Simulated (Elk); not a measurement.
Polar Kerr spectrum of NaVS2 (R-3m)

```
Na V S
1.0
     1.79930    1.03883    6.46105
    -1.79930    1.03883    6.46105
     0.00000   -2.07765    6.46105
Na V S
1 1 2
Cartesian
  0.0000 0.0000 9.6916
  0.0000 0.0000 0.0000
  0.0000 0.0000 5.1245
  0.0000 0.0000 14.2587
```

Geometry: a structure from the Materials Project; nothing is relaxed.

Settings: LDA, 10×10×10 k mesh, Fermi–Dirac smearing of 0.03 eV. Elk is version 11.2.3 with local patches, all-electron APW+lo. Site moments are integrated in spheres about the atoms. Seed fields start moments on V2↑.

Spin–orbit coupling is on, with moments along z. The ground state is converged again, to looser thresholds, on a 14×14×14 mesh, where the moments are read and the optical conductivity of independent particles is summed with a Lorentzian width of 0.2 eV and a Drude term of the same width. θ + iε = −σxy/(σxx √(1 + 4πiσxx/ω)) for light along z, polarised along x, and the spin magnetisation along +z, which has the majority spins' angular momentum along −z.

Site moments (μB): Na1 0.00, V2 1.77, S3 -0.03, S4 -0.03. Cell moment 2.00 μB. Orbital moments in the spheres (μB, signed like the spin moments): Na1 0.000, V2 -0.120, S3 -0.001, S4 -0.001.

**Question.** Where is the Kerr rotation largest under 7 eV, and what does the spectrum look like?

**Answer.** +1.02° at 0.6 eV.
| ħω (eV) | rotation θ (°) | ellipticity ε (°) | Re σxx (10¹⁵ s⁻¹) | ω Im σxy (10³⁰ s⁻²) |
| --- | --- | --- | --- | --- |
| 0.30 | +0.568 | -0.315 | 1.37 | -0.025 |
| 0.60 | +1.023 | +0.437 | 1.35 | -0.101 |
| 0.90 | +0.319 | +1.605 | 0.84 | -0.079 |
| 1.20 | -0.783 | +0.365 | 0.68 | -0.050 |
| 1.50 | -0.357 | +0.162 | 0.84 | -0.061 |
| 1.80 | -0.309 | +0.066 | 1.27 | -0.079 |
| 2.10 | -0.303 | -0.038 | 1.76 | -0.046 |
| 2.39 | -0.111 | +0.112 | 2.20 | -0.086 |
| 2.69 | -0.276 | +0.119 | 2.62 | -0.115 |
| 2.99 | -0.281 | -0.004 | 2.79 | -0.013 |
| 3.29 | -0.228 | -0.038 | 3.01 | +0.017 |
| 3.59 | -0.229 | -0.031 | 3.57 | +0.037 |
| 3.89 | -0.254 | -0.040 | 4.41 | +0.146 |
| 4.19 | -0.279 | -0.148 | 4.75 | +0.436 |
| 4.49 | -0.151 | -0.199 | 4.61 | +0.398 |
| 4.79 | -0.165 | -0.136 | 4.16 | +0.306 |
| 5.09 | -0.073 | -0.164 | 3.94 | +0.215 |
| 5.39 | -0.123 | -0.059 | 3.70 | +0.177 |
| 5.69 | -0.240 | -0.154 | 3.09 | +0.293 |
| 5.99 | -0.164 | -0.364 | 2.73 | +0.295 |
| 6.29 | +0.178 | -0.249 | 2.68 | +0.035 |
| 6.59 | +0.004 | -0.114 | 2.73 | +0.084 |
| 6.88 | -0.017 | -0.152 | 2.95 | +0.145 |

Elk makes no search for lower states. An unnamed-code run of the same cell ends with similar spin moments, but no second code checked the orbital moments or the optical spectrum, which moves with the basis, the empty states and the mesh. The magnetic state is the one that this cell and start allow. It needn't be the compound's measured order, which may need a larger cell or be absent.

The Elk run behind this (4 atoms in its input, 3 SCF iterations) took 21 min (wall time) on 2 threads of AMD EPYC 7R43 (Zen 3). Command: `OMP_NUM_THREADS=2 elk`. The host was shared, so the time is rough.
